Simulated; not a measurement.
**V₅Si₃: competing structures**

The calculation used DFT PBE, scalar-relativistic, plane waves, PAW. All cells share a 420 eV cutoff and Γ-centred k meshes spaced at most 0.3 Å⁻¹ (0.19 for metals, 2π included).

All energies are static (0 K, no zero-point motion). Larger cells and other orderings weren't all tried, so the list isn't exhaustive. For metals, differences of a few meV/atom aren't resolved. No run is spin-polarised.

```
#   started from         space group  atoms  V (Å³/atom)  ΔE (meV/atom)  gap on mesh (eV)
1  database cell    I4/mcm (No. 140)     16         13.0              0              0.00
2  database cell  P6_3/mcm (No. 193)     16         13.2             54              0.00
```

The lowest structure: Space group I4/mcm (No. 140), tetragonal, a = 9.396 Å, c = 4.729 Å. Around V on Wyckoff site k (8 atoms of the primitive cell) lie 4 Si at 2.48–2.52 Å, 3 V at 2.66–2.75 Å, 2 Si at 2.72 Å, 2 V at 2.93 Å and 4 V at 3.09–3.15 Å; around V on Wyckoff site b (2 atoms of the primitive cell) lie 2 V at 2.36 Å, 4 Si at 2.50 Å and 8 V at 2.93 Å; around Si on Wyckoff site a (2 atoms of the primitive cell) lie 2 Si at 2.36 Å and 8 V at 2.52 Å; Si on Wyckoff site h (4 atoms of the primitive cell) has 6 V at 2.48–2.50 Å and 4 V at 2.72 Å. Its energy against the elements is -0.59 eV/atom. Formation energies are uncorrected and refer to the lowest elemental structures computed at the same level.

```
V Si
1.0
    -4.69808    4.69808    2.36445
     4.69808   -4.69808    2.36445
     4.69808    4.69808   -2.36445
V Si
10 6
Cartesian
  0.7028 2.1117 2.3645
  2.5864 5.4009 0.0000
  3.9953 2.5864 0.0000
  2.1117 -0.7028 2.3645
  0.7028 7.2845 0.0000
  2.5864 3.9953 2.3645
  3.9953 -2.5864 2.3645
  2.1117 0.7028 0.0000
  4.6981 0.0000 1.1822
  0.0000 4.6981 1.1822
  0.0000 0.0000 3.5467
  0.0000 0.0000 1.1822
  6.2555 1.5574 0.0000
  3.1407 1.5574 2.3645
  -1.5574 3.1407 2.3645
  1.5574 3.1407 0.0000
```

The second: Space group P6_3/mcm (No. 193), hexagonal, a = 7.117 Å, c = 4.832 Å. V on Wyckoff site g (6 atoms of the primitive cell) has 5 Si at 2.46–2.64 Å and 10 V at 2.98–3.02 Å; V on Wyckoff site d (4 atoms of the primitive cell) is coordinated by 2 V at 2.42 Å, 6 Si at 2.50 Å and 6 V at 2.99 Å; Si has 9 V at 2.46–2.64 Å and 2 Si at 2.84 Å.

Cost: 6 of the runs behind this needed 1.4 s to 4.8 min of wall time each (median 8.4 s), on 1 to 4 threads of various AMD EPYC, Arm Neoverse and Intel Xeon processors (where recorded). Launch command of the longest: `dft run input.yaml --threads 1 --pin off --max-ram 2560MiB --backend cpu --events-out ev --progress --plain --runs-dir out`. Some hosts were shared, and the program was a development build.
